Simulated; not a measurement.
**CoO2: varying the input**

Aim: change settings of a sound input for CoO2 at random, sound and unsound, see how each run ends, and step back from each failure until it runs.

Computed with an electronic-structure code (DFT PBE, scalar-relativistic, plane waves, PAW for the reference; the trials change it, as their inputs show, unless a step's input says otherwise).

4 further runs of the same task are left out: 2 that didn't finish, 2 set aside as unsound or not needed.

**1. Starting point**

It takes space group P-3m1 (No. 164, trigonal). Conventional cell: a = 2.821 Å, b = 2.821 Å, c = 4.240 Å, α = 90.00°, β = 90.00°, γ = 120.00°. Co (site symmetry -3m) has 6 O at 1.84 Å as nearest neighbours. O (site symmetry 3m) has 3 Co at 1.84 Å as nearest neighbours.

Structure file:

```xyz
3
Lattice="2.8208 0.0000 0.0000 -1.4104 2.4429 0.0000 0.0000 0.0000 4.2403" Properties=species:S:1:pos:R:3 pbc="T T T"
Co    0.0000    0.0000    0.0000
O     0.0000    1.6286    0.8481
O     1.4104    0.8143    3.3922
```

Source of the structure: the Crystallography Open Database. It is taken as it stands there.

**2. The reference run**

input.yaml

```yaml
crystal:
  lattice:
    - [2.8207980692, 0.0, 0.0]
    - [-1.4103990346, 2.4428827869, 0.0]
    - [0.0, 0.0, 4.2403]
  atoms:
    - { symbol: Co, position: [0.0, 0.0, 0.0], spin: 3.0 }
    - { symbol: O, position: [0.3333333333, 0.6666666667, 0.2] }
    - { symbol: O, position: [0.6666666667, 0.3333333333, 0.8] }
basis:
  ecutwfc: 420
kpoints:
  mp_grid: { grid: [6, 6, 4] }
hamiltonian:
  xc: pbe
scf:
  occupations: { method: gaussian, width: 0.1 }
  lower_state_search: "off"
output:
  forces: true
  stress: true
  eigenvalues: true
  populations: true
magnetization:
  spin_polarized: true
```

Run with:

```console
$ dft run input.yaml --threads 1 --pin off --max-ram 1331MiB --backend cpu --events-out ev --progress --plain --runs-dir out
```

The log of the run (excerpt; [...] marks lines left out):

```text
Warning: RAYON_NUM_THREADS=1 ignored (pool sized by the plan → 1); use --threads N
[...]
Pseudopotentials: kind: paw
Pseudopotential: Co, paw, valence charge 17, recommended cutoff 420 eV (normal), Co.paw
Pseudopotential: O, paw, valence charge 6, recommended cutoff 420 eV (normal), O.paw
Functional definition: PBE
[...]
Crystal: 3 atoms, lattice volume = 29.219 Å³
Basis set: ecut = 420 eV, 579 PW (Γ), exchange–correlation on 40×40×60 points (8 copies of the dense FFT grid, shifted against one another)
Bands: 20, of which v1, the nominal top of the filled ones, is band 15 counted from 1 (14 counted from 0)
Symmetry: 12 space group operations
Space group: P-3m1 (ITA 164), of the structure as read, at distance tolerance 3.1e-5 Å
Magnetic group: BNS 164.85 (UNI 1315), of the structure as read, at distance tolerance 3.1e-5 Å
k-points: 24 of 144
[...]
Starting moments: Σ|m| = 3 μB on 1 of 3 sites
[...]
SCF iter   1: F=—  HF=-6261.098562 eV  |F-HF|=—  |Δ(HF+E_count)|=         —  Δρ=3.86e-1 (↑8.86e-2 ↓3.86e-1)  dr2=3.95e1  dr2_m=1.01e1  M=0.365 μB ∫|m|=0.803 μB  β_m=0.30  ethr=3.10e-3  ⟨swp⟩=5.9  Hψ=4230  notcnv=0
[...]
spin-set hold released at iteration 2 (the charge has settled, or the pull on large starting moments outlasts its swing): the magnetisation degrees of freedom join the quasi-Newton model from the next iteration; the mixer history was flushed
[...]
SCF iter  18: F=-6258.547120 eV  HF=-6258.547120 eV  |F-HF|=7.96e-9  |Δ(HF+E_count)|=   2.57e-8  Δρ=3.63e-6 (↑3.63e-6 ↓3.02e-6)  dr2=8.68e-9  dr2_m=4.37e-10  M=0.684 μB ∫|m|=0.691 μB  ethr=5.30e-11  ⟨swp⟩=2.0  Hψ=3117  notcnv=0
[...]
SCF converged after 18 iterations
Magnetization: 0.6839 μB (14.8420 up, 14.1580 down)
Absolute magnetization: 0.6911 μB (∫|ρ↑−ρ↓|, with the PAW one-centre terms)
Spin contamination: 0.0016 ħ² per cell (⟨S²⟩ above its minimum at these occupations)
Per-site moments (μB) at R_I (Å): [(0.4618883767640179, 0.7574185610952737), (0.08028592283466965, 0.7574185610952738), (0.0802859228346696, 0.7574185610952737)]
Free energy (F): -6258.547120 eV
[...]
E sigma→0 (E₀):  -6258.540128 eV
Entropy (-TS):   -0.013985 eV (-4.662 meV/atom)
Fermi energy:    8.864523 eV
[...]
--- Forces (eV/Å), atoms counted from 1 ---
  atom   1  Co    -0.00000000     0.00000000     0.00000000
  atom   2  O     -0.00000000     0.00000000     1.40080568
  atom   3  O      0.00000000    -0.00000000    -1.40080568
[...]
--- Stress (GPa, compression-positive) ---
       12.339018      -0.000000       0.000000
       -0.000000      12.339018      -0.000000
        0.000000       0.000000      15.813393
  P = ⅓ Tr σ = 13.4971 GPa (134.971 kbar)
--- Band table (eV; the first three rows and the last of 48) ---
  k-point 0 ↑: bands = ["-87.1940", "-50.4742", "-50.4742", "-50.3010", "-11.5991", "-8.4561", "2.5156", "2.5470", "2.5470", "6.8962", "6.8962", "7.3064", "7.3064", "7.7687", "8.9138", "11.7621", "11.7621", "16.7193", "19.9341", "25.5164"]
[...]
--- Löwdin populations: 3 sites ---
  site symbol       q [e]    m [muB]
     0     Co     15.7877     0.4702
     1      O      6.5541     0.1061
     2      O      6.5541     0.1061
  spilling = 0.003590 (of n_electrons = 29.000000)
```

Run time: 8.2 s. Hardware: 1 thread of an x86-64 CPU, shared host; peak memory 0.3 GiB.

Per atom:

```csv
atom,moment in the atom's sphere (μB),Löwdin electrons
Co1,0.46,15.79
O2,0.08,6.55
O3,0.08,6.55
```

Read-out: -2086.1800 eV/atom at zero smearing, pressure 13.50 GPa, largest force 1.401 eV/Å and no gap on the mesh. Site moments in spheres: Co +0.46, O +0.08 (×2) μB; cell moment 0.68 μB.

These settings were drawn at random to show what each does; none of the numbers is a converged property of the crystal. Energies are extrapolated to zero smearing. Many trials also carry a cap on SCF cycles, which stays when other changes are undone.

**3. Trial 1**

Edit input.yaml of step 2 so:

```diff
@@ -6,3 +6,3 @@
   atoms:
-    - { symbol: Co, position: [0.0, 0.0, 0.0], spin: 3.0 }
+    - { symbol: Co, position: [0.0, 0.0, 0.0], spin: 0.51 }
     - { symbol: O, position: [0.3333333333, 0.6666666667, 0.2] }
@@ -12,3 +12,3 @@
 kpoints:
-  mp_grid: { grid: [6, 6, 4] }
+  mp_grid: { grid: [3, 3, 1] }
 hamiltonian:
```

Run with:

```console
$ dft run input.yaml --threads 1 --pin off --max-ram 1331MiB --backend cpu --events-out ev --progress --plain --runs-dir out
```

The log of the run (excerpt; [...] marks lines left out):

```text
[...]
SCF converged after 23 iterations
Magnetization: 0.7798 μB (14.8899 up, 14.1101 down)
Absolute magnetization: 0.7915 μB (∫|ρ↑−ρ↓|, with the PAW one-centre terms)
Spin contamination: 0.0022 ħ² per cell (⟨S²⟩ above its minimum at these occupations)
Per-site moments (μB) at R_I (Å): [(0.5296074079372957, 0.7574185610952737), (0.08899617448071748, 0.7574185610952738), (0.08899617448071756, 0.7574185610952737)]
Free energy (F): -6258.451206 eV
[...]
E sigma→0 (E₀):  -6258.437496 eV
Entropy (-TS):   -0.027421 eV (-9.140 meV/atom)
Fermi energy:    8.786074 eV
[...]
--- Forces (eV/Å), atoms counted from 1 ---
  atom   1  Co    -0.00000000    -0.00000000     0.00000000
  atom   2  O      0.00000000     0.00000000     1.56991755
  atom   3  O      0.00000000    -0.00000000    -1.56991755
[...]
--- Stress (GPa, compression-positive) ---
       12.912607       0.000000       0.000000
        0.000000      12.912607      -0.000000
        0.000000      -0.000000      16.030455
  P = ⅓ Tr σ = 13.9519 GPa (139.519 kbar)
--- Band table (eV; the first three rows and the last of 6) ---
  k-point 0 ↑: bands = ["-87.3503", "-50.6938", "-50.6938", "-50.3154", "-11.6264", "-8.4577", "2.4740", "2.4740", "2.5099", "6.6977", "6.6977", "7.3234", "7.3234", "7.7207", "8.9530", "11.6840", "11.6840", "16.7267", "19.9393"]
[...]
--- Löwdin populations: 3 sites ---
  site symbol       q [e]    m [muB]
     0     Co     15.8009     0.5483
     1      O      6.5456     0.1150
     2      O      6.5456     0.1150
  spilling = 0.003723 (of n_electrons = 29.000000)
```

Wall time 3.6 s (1 thread of an x86-64 CPU, shared host); peak memory 0.28 GiB.

The run converges in 23 SCF iterations on 3 irreducible k-points: energy 34.2 meV per atom above the reference, pressure 13.95 GPa, largest force 1.570 eV/Å, no gap on the mesh, cell moment 0.78 μB.

**4. Trial 2**

input.yaml

```yaml
crystal:
  lattice:
    - [2.8207980692, 0.0, 0.0]
    - [-1.4103990346, 2.4428827869, 0.0]
    - [0.0, 0.0, 4.2403]
  atoms:
    - { symbol: Co, position: [-0.1077694517, -0.0684749319, -0.0428520525], spin: 0.51 }
    - { symbol: O, position: [0.2592367558, 0.6532354385, 0.1293576226] }
    - { symbol: O, position: [0.6199586955, 0.2983939311, 0.8164889006] }
basis:
  ecutwfc: 30
kpoints:
  mp_grid: { grid: [3, 3, 2], shift: [0.25, 0.25, 0.25] }
hamiltonian:
  xc: pbe
  hubbard:
    sites: [{ species: Co, l: d, u_eff: 0.54 }]
    projectors: ortho-atomic
scf:
  occupations: { method: gaussian, width: 0.1 }
  lower_state_search: "off"
  convergence: { dr2_threshold: "1e-11 eV" }
  max_iter: 79
output:
  forces: true
  stress: true
  eigenvalues: true
  populations: true
magnetization:
  spin_polarized: true
```

Run with:

```console
$ dft run input.yaml --threads 1 --pin off --max-ram 1331MiB --backend cpu --events-out ev --progress --plain --runs-dir out
```

The log of the run:

```text
Error: inconsistent input (basis.ecutwfc, kpoints): the smallest per-k basis holds n_pw = 9 plane waves (k-point 16, counted from 0 among those solved) but the deck needs at least 16 band(s) per channel, and no run solves more bands than the smallest per-k basis has plane waves; raise basis.ecutwfc until the smallest per-k basis, which caps the automatic band count, holds at least 16 plane waves
```

It took 0.18 s on 1 thread, shared host; peak memory 0.08 GiB.

The program refuses the input.

The trial was not followed further.

**5. Trial 3**

Edit input.yaml of step 2 so:

```diff
@@ -6,3 +6,3 @@
   atoms:
-    - { symbol: Co, position: [0.0, 0.0, 0.0], spin: 3.0 }
+    - { symbol: Co, position: [0.0, 0.0, 0.0], spin: 0.51 }
     - { symbol: O, position: [0.3333333333, 0.6666666667, 0.2] }
@@ -10,3 +10,3 @@
 basis:
-  ecutwfc: 420
+  ecutwfc: 290
 kpoints:
@@ -18,2 +18,4 @@
   lower_state_search: "off"
+  eigensolver: { kind: davidson }
+  max_iter: 53
 output:
```

Run with:

```console
$ dft run input.yaml --threads 1 --pin off --max-ram 1331MiB --backend cpu --events-out ev --progress --plain --runs-dir out
```

The log of the run (excerpt; [...] marks lines left out):

```text
Warning: basis.ecutwfc = 290 eV is below the records' recommended 420 eV, and the density's cutoff is lower with it unless basis.ecutrho_ratio is high enough to keep the records' density cutoff: compare with a run at a higher cutoff
Warning: RAYON_NUM_THREADS=1 ignored (pool sized by the plan → 1); use --threads N
[...]
Pseudopotentials: kind: paw
Pseudopotential: Co, paw, valence charge 17, recommended cutoff 420 eV (normal), Co.paw
Pseudopotential: O, paw, valence charge 6, recommended cutoff 420 eV (normal), O.paw
Functional definition: PBE
[...]
Crystal: 3 atoms, lattice volume = 29.219 Å³
Basis set: ecut = 290 eV, 311 PW (Γ), exchange–correlation on 32×32×48 points (8 copies of the dense FFT grid, shifted against one another)
Bands: 19, of which v1, the nominal top of the filled ones, is band 15 counted from 1 (14 counted from 0)
Symmetry: 12 space group operations
Space group: P-3m1 (ITA 164), of the structure as read, at distance tolerance 3.1e-5 Å
[...]
Free energy (F): -6256.463229 eV
[...]
E sigma→0 (E₀):  -6256.456585 eV
Entropy (-TS):   -0.013288 eV (-4.429 meV/atom)
Fermi energy:    8.721491 eV
[...]
--- Forces (eV/Å), atoms counted from 1 ---
  atom   1  Co    -0.00000000     0.00000000     0.00000000
  atom   2  O     -0.00000000     0.00000000     1.08909857
  atom   3  O      0.00000000    -0.00000000    -1.08909857
[...]
--- Stress (GPa, compression-positive) ---
        6.977315      -0.000000       0.000000
       -0.000000       6.977315       0.000000
        0.000000       0.000000      12.856560
  P = ⅓ Tr σ = 8.9371 GPa (89.371 kbar)
--- Band table (eV; the first three rows and the last of 48) ---
  k-point 0 ↑: bands = ["-87.4221", "-50.7503", "-50.7503", "-50.5866", "-11.7325", "-8.6570", "2.4811", "2.5279", "2.5279", "6.8030", "6.8030", "7.2769", "7.2769", "7.7046", "8.7861", "11.6376", "11.6376", "16.6265", "19.9069"]
[...]
--- Löwdin populations: 3 sites ---
  site symbol       q [e]    m [muB]
     0     Co     15.8122     0.4537
     1      O      6.5491     0.1078
     2      O      6.5491     0.1078
  spilling = 0.003091 (of n_electrons = 29.000000)
```

It took 8.6 s on 1 thread of an x86-64 CPU, shared host; peak memory 0.28 GiB.

The run converges in 23 SCF iterations on 24 irreducible k-points: energy 695 meV per atom above the reference, pressure 8.94 GPa, largest force 1.089 eV/Å, no gap on the mesh, cell moment 0.67 μB. It warns that the cutoff lies under the recommended one.

**6. Trial 4**

Edit input.yaml of step 2 so:

```diff
@@ -6,7 +6,8 @@
   atoms:
-    - { symbol: Co, position: [0.0, 0.0, 0.0], spin: 3.0 }
+    - { symbol: Co, position: [0.0, 0.0, 0.0], spin: 0.51 }
     - { symbol: O, position: [0.3333333333, 0.6666666667, 0.2] }
     - { symbol: O, position: [0.6666666667, 0.3333333333, 0.8] }
+total_charge: -1
 basis:
-  ecutwfc: 420
+  ecutrho_ratio: 5
 kpoints:
@@ -15,2 +16,3 @@
   xc: pbe
+  dispersion: none
 scf:
```

Run with:

```console
$ dft run input.yaml --threads 1 --pin off --max-ram 1331MiB --backend cpu --events-out ev --progress --plain --runs-dir out
```

The log of the run (excerpt; [...] marks lines left out):

```text
Warning: RAYON_NUM_THREADS=1 ignored (pool sized by the plan → 1); use --threads N
[...]
Pseudopotentials: kind: paw
Pseudopotential: Co, paw, valence charge 17, recommended cutoff 420 eV (normal), Co.paw
Pseudopotential: O, paw, valence charge 6, recommended cutoff 420 eV (normal), O.paw
Functional definition: PBE
[...]
Crystal: 3 atoms, lattice volume = 29.219 Å³
Basis set: ecut = 420 eV, 579 PW (Γ), exchange–correlation on 48×48×64 points (8 copies of the dense FFT grid, shifted against one another)
Bands: 20, of which v1, the nominal top of the filled ones, is band 15 counted from 1 (14 counted from 0)
Symmetry: 12 space group operations
Space group: P-3m1 (ITA 164), of the structure as read, at distance tolerance 3.1e-5 Å
Magnetic group: BNS 164.85 (UNI 1315), of the structure as read, at distance tolerance 3.1e-5 Å
k-points: 24 of 144
[...]
Starting moments: Σ|m| = 0.51 μB on 1 of 3 sites
[...]
WARN: the starting moments were not kept: the SCF closed with an absolute magnetisation of 1.7e-6 μB, where they sum to 0.51 μB in size (1 site). That is at most 0.1 of that sum. Measured as dr2_m measures the in/out step, that magnetisation stands 1.3e-12 eV from none, at or under the [...]
Per-site moments (μB) at R_I (Å): [(-1.3102933058152825e-7, 0.7574185610952737), (2.821553163424236e-7, 0.7574185610952738), (2.821553163211172e-7, 0.7574185610952737)]
Free energy (F): -6248.835452 eV
[...]
E sigma→0 (E₀):  -6248.835452 eV
Fermi energy:    11.309749 eV
[...]
--- Forces (eV/Å), atoms counted from 1 ---
  atom   1  Co    -0.00000000    -0.00000000     0.00000000
  atom   2  O     -0.00000000     0.00000000     2.53015759
  atom   3  O      0.00000000    -0.00000000    -2.53015759
[...]
--- Stress (GPa, compression-positive) ---
       11.918118      -0.000000      -0.000000
       -0.000000      11.918118       0.000000
       -0.000000       0.000000      15.853410
  P = ⅓ Tr σ = 13.2299 GPa (132.299 kbar)
--- Band table (eV; the first three rows and the last of 48) ---
  k-point 0 ↑: bands = ["-84.8353", "-48.2974", "-48.2974", "-47.8916", "-11.0201", "-7.8201", "3.0233", "3.5897", "3.5897", "7.9774", "7.9774", "8.4517", "8.8336", "8.8336", "10.6396", "13.2296", "13.2296", "16.2942", "19.7774", "25.5190"]
[...]
--- Löwdin populations: 3 sites ---
  site symbol       q [e]    m [muB]
     0     Co     16.1332    -0.0000
     1      O      6.8626     0.0000
     2      O      6.8626     0.0000
  spilling = 0.004720 (of n_electrons = 30.000000)
```

Wall time 14 s (1 thread of an x86-64 CPU, shared host); peak memory 0.32 GiB.

The run converges in 17 SCF iterations on 24 irreducible k-points: pressure 13.23 GPa (with the neutralising background of the charged cell), largest force 2.530 eV/Å, gap between the k-points 0.99 eV, cell moment 0.00 μB. It warns that the starting moments were lost.

**7. Trial 5**

Edit input.yaml of step 2 so:

```diff
@@ -6,3 +6,3 @@
   atoms:
-    - { symbol: Co, position: [0.0, 0.0, 0.0], spin: 3.0 }
+    - { symbol: Co, position: [0.0, 0.0, 0.0], spin: 0.51 }
     - { symbol: O, position: [0.3333333333, 0.6666666667, 0.2] }
@@ -11,2 +11,3 @@
   ecutwfc: 420
+  ecutrho_ratio: 6
 kpoints:
@@ -16,3 +17,3 @@
 scf:
-  occupations: { method: gaussian, width: 0.1 }
+  occupations: { method: fermi_dirac, width: "100 K" }
   lower_state_search: "off"
```

Run with:

```console
$ dft run input.yaml --threads 1 --pin off --max-ram 1331MiB --backend cpu --events-out ev --progress --plain --runs-dir out
```

The log of the run (excerpt; [...] marks lines left out):

```text
[...]
SCF converged after 25 iterations
Magnetization: 0.6112 μB (14.8056 up, 14.1944 down)
Absolute magnetization: 0.6175 μB (∫|ρ↑−ρ↓|, with the PAW one-centre terms)
Spin contamination: 0.0013 ħ² per cell (⟨S²⟩ above its minimum at these occupations)
Per-site moments (μB) at R_I (Å): [(0.4010523703474523, 0.7574185610952737), (0.07799260359865166, 0.7574185610952738), (0.07799260359865179, 0.7574185610952737)]
Free energy (F): -6258.539786 eV
[...]
E sigma→0 (E₀):  -6258.539478 eV
Entropy (-TS):   -0.000616 eV (-0.205 meV/atom)
Fermi energy:    8.833717 eV
[...]
--- Forces (eV/Å), atoms counted from 1 ---
  atom   1  Co    -0.00000000    -0.00000000     0.00000000
  atom   2  O     -0.00000000     0.00000000     1.35771595
  atom   3  O      0.00000000    -0.00000000    -1.35771595
[...]
--- Stress (GPa, compression-positive) ---
       12.309830      -0.000000       0.000000
       -0.000000      12.309830       0.000000
        0.000000       0.000000      15.456646
  P = ⅓ Tr σ = 13.3588 GPa (133.588 kbar)
--- Band table (eV; the first three rows and the last of 48) ---
  k-point 0 ↑: bands = ["-87.1479", "-50.4461", "-50.4461", "-50.2222", "-11.5978", "-8.4557", "2.5443", "2.5574", "2.5574", "6.9118", "6.9118", "7.3021", "7.3021", "7.7775", "9.0028", "11.7788", "11.7788", "16.7256", "19.9435"]
[...]
--- Löwdin populations: 3 sites ---
  site symbol       q [e]    m [muB]
     0     Co     15.7904     0.4076
     1      O      6.5529     0.1012
     2      O      6.5529     0.1012
  spilling = 0.003582 (of n_electrons = 29.000000)
```

Wall time 14 s (1 thread of an x86-64 CPU, shared host); peak memory 0.32 GiB.

The run converges in 25 SCF iterations on 24 irreducible k-points: energy 0.22 meV per atom above the reference, pressure 13.36 GPa, largest force 1.358 eV/Å, no gap on the mesh, cell moment 0.61 μB.

**8. The trials side by side**

```
trial                                                                              keys drawn  first outcome  set back  last run, energy against the reference (per atom)  its CPU time
    1                                                                            the k-points      converged      none                                           34.2 meV         2.7 s
    2  the Hubbard term, the structure, the wavefunction cutoff, the SCF limits, the k-points        refused      none                                                n/a        0.17 s
    3                                                     the wavefunction cutoff, the solver      converged      none                                            695 meV         6.4 s
    4      the charge, the dispersion correction, the wavefunction cutoff, the density cutoff      converged      none                                                n/a         7.8 s
    5                                                     the occupations, the density cutoff      converged      none                                           0.22 meV         9.2 s
```

Of the 5 drawn inputs in this table 4 converged at once. Energies (at zero smearing) are compared only where functional, U, dispersion, potentials, charge, fields and number of atoms are the reference's. These settings were drawn at random to show what each does; none of the numbers is a converged property of the crystal.
